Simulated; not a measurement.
# NbIr: one input, then a changed one

The cell comes from COD entry 1538113, which wasn't checked; take it as a given geometry. The listed cell was then made from it by scaling, straining or moving an atom.

First run: DFT, PBE, PAW with the program's default frozen-core files, scalar-relativistic.

Command: `dft run input.yaml --threads 1 --pin off --max-ram 2048MiB --backend cpu --events-out ev --progress --plain --runs-dir out` The run took 20 s on 1 thread of Intel(R) Xeon(R) Platinum 8488C (Sapphire Rapids), with other jobs on the host, peak memory 0.51 GiB.

```yaml
crystal:
  lattice:
    - [2.8878563079, 0.0, 0.0]
    - [0.0, 2.8878563079, 0.0]
    - [0.0, 0.0, 3.9118084582]
  atoms:
    - { symbol: Nb, position: [0.5, 0.5, 0.5] }
    - { symbol: Ir, position: [0.0, 0.0, 0.0] }
kpoints:
  mp_grid: { grid: [12, 12, 9] }
scf:
  occupations: { method: fermi_dirac, width: 0.05 }
hamiltonian:
  xc: pbe
  pseudopotentials: { kind: paw }
output:
  forces: true
  stress: true
  efg: { contact_densities: true }
relax:
  f_tol: 0.005
  max_steps: 80
  cell: {}
```

Result: converged; relaxed volume 16.058 Å³/atom; 33 SCF iterations in all.

Spin–orbit coupling is left out, though it moves levels of the heavy atoms by tenths of an eV or more.

The input is then changed:

```diff
@@ -8,5 +8,5 @@
     - { symbol: Ir, position: [0.0, 0.0, 0.0] }
 kpoints:
-  mp_grid: { grid: [12, 12, 9] }
+  mp_grid: { grid: [6, 6, 4] }
 scf:
   occupations: { method: fermi_dirac, width: 0.05 }
@@ -18,4 +18,8 @@
   stress: true
   efg: { contact_densities: true }
+  write_density: true
+  write_potential: true
+  elf: true
+  volumetric_format: npy
 relax:
   f_tol: 0.005
```

(1) What does the second run give?

Answers

(1) It converged; energy at zero smearing +10.5 meV/atom from the first run; relaxed volume 16.100 Å³/atom; 33 SCF iterations in all.
